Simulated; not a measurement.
**TaRu: biaxial strain in the a-b plane**

An exercise on one series of results from a longer session: the logs are not shown, and one member is left open.

Program: an electronic-structure code. Level of theory: DFT PBEsol, scalar-relativistic, plane waves, PAW. These are calculated values, not measurements.

3 further runs of the same task are left out: 3 set aside as unsound or not needed.

**The structure to begin with**

The structure is cubic, space group Pm-3m (No. 221). Conventional cell: a = 3.140 Å, b = 3.140 Å, c = 3.140 Å, α = 90.00°, β = 90.00°, γ = 90.00°. Ta (site symmetry m-3m) is surrounded by 8 Ru at 2.72 Å. Ru (site symmetry m-3m) is surrounded by 8 Ta at 2.72 Å.

As a file:

```xyz
2
Lattice="3.1398 0.0000 0.0000 0.0000 3.1398 0.0000 0.0000 0.0000 3.1398" Properties=species:S:1:pos:R:3 pbc="T T T"
Ta    1.5699    1.5699    1.5699
Ru    0.0000    0.0000    0.0000
```

This cell was relaxed beforehand with the same method: volume 15.48 Å³/atom, gap on the mesh none (metal).

The first run:

input.yaml

```yaml
crystal:
  lattice:
    - [3.1398067985, 0.0, 0.0]
    - [0.0, 3.1398067985, 0.0]
    - [0.0, 0.0, 3.1398067985]
  atoms:
    - { symbol: Ta, position: [0.5, 0.5, 0.5] }
    - { symbol: Ru, position: [0.0, 0.0, 0.0] }
basis:
  ecutwfc: 420
kpoints:
  mp_grid: { grid: [16, 16, 16] }
hamiltonian:
  xc: pbesol
scf:
  occupations: { method: gaussian, width: 0.1 }
output:
  forces: true
  stress: true
  eigenvalues: true
```

On the command line:

```
$ dft run input.yaml --threads 1 --pin off --max-ram 2560MiB --backend cpu --events-out ev --progress --plain --runs-dir out
```

Steps of the session up to this table: Zero strain; Strain -2.0 %; Strain +2.0 %; At -4.0 %; At +4.0 %; Strain -6.0 %; Strain +6.0 %.

One of the session's tables, all rows but one given; the rest of the session is left out.

Lengths are those of the vectors of the cell that was run; stresses in GPa:

| strain (%) | ΔE (meV/atom) | a (Å) | b (Å) | c (Å) |
| --- | --- | --- | --- | --- |
| -6.0 | -13.1 | 2.951 | 2.951 | 3.480 |
| -4.0 | ? | ? | ? | ? |
| -2.0 | -25.2 | 3.077 | 3.077 | 3.315 |
| +0.0 | 0.0 | 3.140 | 3.140 | 3.140 |
| +2.0 | -8.8 | 3.203 | 3.203 | 3.021 |
| +4.0 | 5.9 | 3.265 | 3.265 | 2.964 |
| +6.0 | 48.2 | 3.328 | 3.328 | 2.916 |

Q: Estimate the row for strain (%) = -4.0 from the others.

Worked estimate for «ΔE (meV/atom)». A straight line through the neighbours (-6.0, -13.1) and (-2.0, -25.2) gives -13.1 + (-25.2 + 13.1) × (-4.0 + 6.0) / (-2.0 + 6.0) = -19.1; a parabola fitted to 3 rows on both sides gives -29.6.

**Answer.** ΔE (meV/atom): -34.4; a (Å): 3.014; b (Å): 3.014; c (Å): 3.399. In «ΔE (meV/atom)» the line misses by +15.3 and the parabola by +4.8. Between these rows the values bend or scatter more than so simple an estimate can follow.

ΔE is over the unstrained cell. Stress in GPa, positive in compression, on the Cartesian axes of the input. 

Wall times with 2 atoms in the input: PBEsol single point, 2.2 s; PBEsol cell relaxation (7 runs), 7.7 to 45 s each. They ran on one thread of Intel Xeon 6975P-C (Granite Rapids). Each time covers all that its run computed. The hosts were shared with other jobs. The program was a development build.
